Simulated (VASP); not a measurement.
A run of VASP 6.6.1:

INCAR

```
PREC = Accurate
ENCUT = 520
EDIFF = 1E-7
ISMEAR = -1
SIGMA = 0.05
LREAL = False
LASPH = True
NELM = 60
ALGO = Normal
ISIF = 2
LWAVE = False
LCHARG = False
GGA = PE
NBANDS = 24
```

KPOINTS

```
regular mesh
0
Gamma
  7 7 7
```

File POSCAR:

```
AlPt3
1.0
    3.8899317400      0.0000000000      0.0000000000
    0.0000000000      3.8899317400      0.0000000000
    0.0000000000      0.0000000000      3.8899317400
Pt Al
3 1
Direct
    0.5000000000      0.0000000000      0.5000000000
    0.5000000000      0.5000000000      0.0000000000
    0.0000000000      0.5000000000      0.5000000000
    0.0000000000      0.0000000000      0.0000000000
```

Potentials or basis: VASP PAW PBE potentials, release 64 (Pt, Al).

Run with:

```bash
$ cat potpaw_PBE.64/Pt/POTCAR potpaw_PBE.64/Al/POTCAR > POTCAR
$ mpirun -np 1 vasp_std > vasp.out
```

Hardware: 1 thread of Intel(R) Xeon(R) Platinum 8488C (Sapphire Rapids), with other jobs on the host.

Problem. Estimate the wall time of this run.

Solution. It took 30 s on 1 thread of Intel(R) Xeon(R) Platinum 8488C (Sapphire Rapids), with other jobs on the host, peak memory 0.17 GiB. Counts: scf iterations 14, k points 20.
